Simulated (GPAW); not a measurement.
# TaP (I4_1md) in GPAW: single point with PBE

Aim: the single point of TaP with PBE.

All numbers are computed with GPAW 26.7.0; they aren't measurements. Logs are shortened: lines on timing, memory, paths and dates and some standing lists are left out, and cuts for length are marked. The log counts tension as positive stress, the text compression.

## (1) The structure

It takes space group I4_1md (No. 109, tetragonal). Conventional cell: a = 3.325 Å, b = 3.325 Å, c = 11.401 Å, α = 90.00°, β = 90.00°, γ = 90.00°. Around Ta (site symmetry 2mm) lie 6 P at 2.53 to 2.54 Å. P (site symmetry 2mm) has 6 Ta at 2.53 to 2.54 Å as nearest neighbours.

The cell is a database's computed one.

## (2) Single point, PBE

run.py

```python
from ase.dft.bandgap import bandgap
from ase.io import read, write
from ase.units import GPa
from gpaw import GPAW, PW

atoms = read('POSCAR')

calc = GPAW(mode=PW(600),
            xc='PBE',
            kpts={'size': (11, 11, 11), 'gamma': True},
            occupations={'name': 'methfessel-paxton', 'order': 0, 'width': 0.028999999999999998},
            nbands=34,
            convergence={'density': 1e-05, 'energy': 1e-05},
            maxiter=150,
            txt='gpaw.txt')
atoms.calc = calc
energy = atoms.get_potential_energy()
forces = atoms.get_forces()
stress = atoms.get_stress()
calc.write('gs.gpw')
write('result.traj', atoms)
print(f'Energy: {energy:.6f} eV')
print('Forces (eV/A):')
print(forces.round(4))
print('Stress (GPa):', (stress / GPa).round(3))
print('Fermi level:', round(calc.get_fermi_level(), 4), 'eV')
print(f'Gap: {bandgap(calc)[0]:.4f} eV, direct: {bandgap(calc, direct=True)[0]:.4f} eV')
```

POSCAR

```
TaP
1.0
   -1.6624996000      1.6624996000      5.7006965200
    1.6624996000     -1.6624996000      5.7006965200
    1.6624996000      1.6624996000     -5.7006965200
Ta P
2 2
Direct
    0.7495844200      0.7495844200      0.0000000000
    0.4995844200      0.9995844200      0.5000000000
    0.1664175700      0.1664175700      0.0000000000
    0.9164175700      0.4164175700      0.5000000000
```

Potentials or basis: GPAW PAW data sets (gpaw-data 1.2.1), pw.

Run with:

```sh
$ OMP_NUM_THREADS=1 python run.py
```

gpaw.txt:

```text
__  _  _
 | _ |_)|_||  |
 |__||  | ||/\| - 26.7.0

Input parameters:
  mode=PW(ecut=600.0),
  convergence={'density': 1e-05, 'energy': 1e-05},
  kpts=MonkhorstPack(size=(11, 11, 11), gamma=True),
  maxiter=150,
  nbands=34,
  occupations=Occupations(name='methfessel-paxton', order=0, width=0.028999999999999998),
  xc=XC(name='PBE')

Diagonalizing LCAO Hamiltonian
Converting LCAO to pw mode

       Ta

        P  Ta

       P

Atoms  # Å, Bohr magnetons
|   | symbol |         x |         y |        z |    initial magnetic moments |
|---|--------|-----------|-----------|----------|-----------------------------|
| 0 |     Ta |  0.000000 | -0.000000 | 8.546307 | ( 0.0000,  0.0000,  0.0000) |
| 1 |     Ta |  1.662500 | -0.000000 | 5.695958 | ( 0.0000,  0.0000,  0.0000) |
| 2 |      P | -0.000000 |  0.000000 | 1.897392 | ( 0.0000,  0.0000,  0.0000) |
| 3 |      P |  0.000000 |  1.662500 | 4.747740 | ( 0.0000,  0.0000,  0.0000) |

Unit cell  # Å
| periodic |         x |         y |         z |  lengths |     angles |
|----------|-----------|-----------|-----------|----------|------------|
|      yes | -1.662500 |  1.662500 |  5.700697 | 6.166502 | 148.718864 |
|      yes |  1.662500 | -1.662500 |  5.700697 | 6.166502 | 148.718864 |
|      yes |  1.662500 |  1.662500 | -5.700697 | 6.166502 |  44.825289 |

Number of symmetries: 4
Symmetry operations  # r_c * U_cc + t_c -> r_c
|   | kind |            matrix            |
|---|------|------------------------------|
| 0 |  σ   |  1, 1, 1,  0, 0,-1,  0,-1, 0 |
| 1 |  E   |  1, 0, 0,  0, 1, 0,  0, 0, 1 |
| 2 |  C2  |  0, 1, 0,  1, 0, 0, -1,-1,-1 |
| 3 |  σ   |  0, 0,-1,  1, 1, 1, -1, 0, 0 |

BZ-sampling:
  Number of BZ points: 1331
  Number of IBZ points: 216

  Monkhorst-Pack size: [11, 11, 11]
  Monkhorst-Pack shift: [0, 0, 0]

K-points  # in reciprocal-cell coordinates
|     |                                coordinates |     weight |
|-----|--------------------------------------------|------------|
|   0 | (  0.00000000,   0.00000000,   0.00000000) | 0.00075131 |
|   1 | (  0.09090909,  -0.09090909,  -0.09090909) | 0.00150263 |
|   2 | (  0.09090909,  -0.09090909,   0.00000000) | 0.00300526 |
|   3 | (  0.09090909,  -0.09090909,   0.09090909) | 0.00150263 |
|   4 | (  0.09090909,   0.00000000,  -0.09090909) | 0.00300526 |
|   5 | (  0.09090909,   0.00000000,   0.00000000) | 0.00300526 |
|   6 | (  0.09090909,   0.09090909,  -0.09090909) | 0.00150263 |
|   7 | (  0.18181818,  -0.18181818,  -0.18181818) | 0.00150263 |
|   8 | (  0.18181818,  -0.18181818,  -0.09090909) | 0.00300526 |
|   9 | (  0.18181818,  -0.18181818,   0.00000000) | 0.00300526 |
| ... |                                            |            |
| 215 | (  0.45454545,   0.45454545,   0.45454545) | 0.00601052 |

Plane wave coefficients: 2131
Cutoff: 600.0 eV

Spin-components: 1 (collinear spins)
Bands:           34
Projectors:      22
Spin-degeneracy: 2
Datatype:        complex128

Parallelization:
  kpt:    1
  domain: 1
  band:   1

Density:
  Valence electrons: 36.0
  Components: 1
  Grid points: [35 35 35]
  Charge: 0.0  # |e|

Potential:
  Grid points: [35 35 35]

species:
  Ta:
    name:    Tantalum
    Z:       73.0
    valence: 13
    core:    60
    charge:  0.0  # [|e|]
    compensation charges:
      type: gauss
      rc: 0.42  # [Å]
      lmax: 2
    cutoffs:
      filter: 2.36  # [Å]
      core: 3.45  # [Å]
    projectors
    | kind |    occ | energy [eV] | rcut [Å] |
    |------|--------|-------------|----------|
    |   5s |  2.000 |     -72.790 |    1.365 |
    |   6s |  2.000 |      -5.429 |    1.365 |
    |   5p |  6.000 |     -39.427 |    1.349 |
    |   6p |  0.000 |      -1.396 |    1.349 |
    |   5d |  3.000 |      -3.603 |    1.307 |
    |    d |        |      23.609 |    1.307 |

    Using partial waves for Ta as LCAO basis

  P:
    name:    Phosphorus
    Z:       15.0
    valence: 5
    core:    10
    charge:  0.0  # [|e|]
    compensation charges:
      type: gauss
      rc: 0.30  # [Å]
      lmax: 2
    cutoffs:
      filter: 1.69  # [Å]
      core: 1.81  # [Å]
    projectors
    | kind |    occ | energy [eV] | rcut [Å] |
    |------|--------|-------------|----------|
    |   3s |  2.000 |     -13.968 |    0.953 |
    |   3p |  3.000 |      -5.506 |    0.953 |
    |    s |        |      13.244 |    0.953 |
    |    p |        |      21.705 |    0.953 |
    |    d |        |       0.000 |    0.953 |

    Using partial waves for P as LCAO basis

Reference energy: -866950.710119  # eV

eigensolver:
  PPCG
  Converge bands: occupied
  niter=2

density mixing:
  MSR1-Mixer
  Pratt-step length: 0.05
  Maximum mixing coefficient: 0.75
  Old densities: 10
  SVD Regularization: 0.005
  Good broyden scale: 1.0
  Trust region scale: 1.0
  Backstep threshold: 4.0
  History deletion threshold: 6.0
  Fourier metric: weight=20.0, sigma=0.015

occupation numbers:
  Methfessel-Paxton:
    width: 0.0290  # eV
    order: 0

poisson solver:
  ecut: 4800.0  # eV

xc functional:
  name: PBE with 2 nearest neighbor stencil

convergence criteria:
[... 6 lines left out ...]
|iter     | |      energy | eigst |  dens |
|---------|-|-------------|-------|-------|
|iter:   1| |  -34.690584 | +0.27 |       |
|iter:   2| |  -34.604584 | -2.15 | -1.19 |
|iter:   3| |  -34.242117 | -1.55 | -1.23 |
|iter:   4| |  -34.254936 | -3.31 | -1.78 |
|iter:   5| |  -34.261160 | -3.56 | -2.09 |
|iter:   6| |  -34.261144 | -4.97 | -3.00 |
|iter:   7| |  -34.261160c| -6.38 | -3.77 |
|iter:   8| |  -34.261143c| -6.83 | -3.59 |
|iter:   9| |  -34.261143c| -7.74c| -4.28 |
|iter:  10| |  -34.261143c| -8.34c| -5.07c|

Converged in 10 steps
Energy contributions relative to reference atoms: (reference = -866950.710119)

Energy contributions:
  Kinetic:          30.984899
  Coulomb:         -30.456379
  Zero:             -0.519754
  External:          0.000000
  Xc:              -34.269785
  Entropy:          -0.000247
  Spinorbit:         0.000000
  ----------------------------
  Free energy:     -34.261267
  Extrapolated:    -34.261143

dipole moment: (-7.739228, -13.144166, 64.577563)  # |e|*Ang

Fermi level: 11.510
Eigenvalues  # (at kpt = [0.000, 0.000, 0.000])
| band index |      eig [eV] | occ [0-2] |
|------------|---------------|-----------|
|          0 |       -56.385 |     2.000 |
|        ... |               |           |
|         10 |         4.474 |     2.000 |
|         11 |         8.139 |     2.000 |
|         12 |         8.980 |     2.000 |
|         13 |         8.980 |     2.000 |
|         14 |         9.026 |     2.000 |
|         15 |         9.535 |     2.000 |
[... 8 lines left out ...]
|         24 |        15.856 |     0.000 |
|         25 |        15.856 |     0.000 |
|        ... |               |           |
|         33 |        24.058 |     0.000 |

No gap
No difference between direct/indirect transitions

Forces  # eV/Ang
|       x |       y |        z |
|---------|---------|----------|
| 0.00000 | 0.00000 | -0.01390 |  # Ta   0
| 0.00000 | 0.00000 | -0.01278 |  # Ta   1
| 0.00000 | 0.00000 |  0.01306 |  # P    2
| 0.00000 | 0.00000 |  0.01366 |  # P    3

Stress tensor  # eV/Ang^3
|         x |         y |         z |
|-----------|-----------|-----------|
| -0.016198 |  0.000000 |  0.000000 |
|  0.000000 | -0.016199 | -0.000000 |
|  0.000000 | -0.000000 | -0.011372 |

# Writing to gs.gpw (mode='')
```

Wall time 13 min (1 thread of Arm Neoverse V1, shared host); peak memory 0.55 GiB.

Results:

```yaml
Free_energy: -34.2613 eV
Pressure: 2.3 GPa
Largest_force: 0.014 eV/Å
Band_gap_on_the_k_mesh: none (metal or under the smearing width)
```

Forces in eV/Å, atoms in the order of the input:
```
Ta   0.000  0.000 -0.014
Ta   0.000  0.000 -0.013
P    0.000  0.000  0.013
P    0.000  0.000  0.014
```

Stress tensor (GPa, compression positive):
```
2.60 0.00 0.00
0.00 2.60 0.00
0.00 0.00 1.82
```

Caveat: the program warned that so skewed a cell can give wrong results.
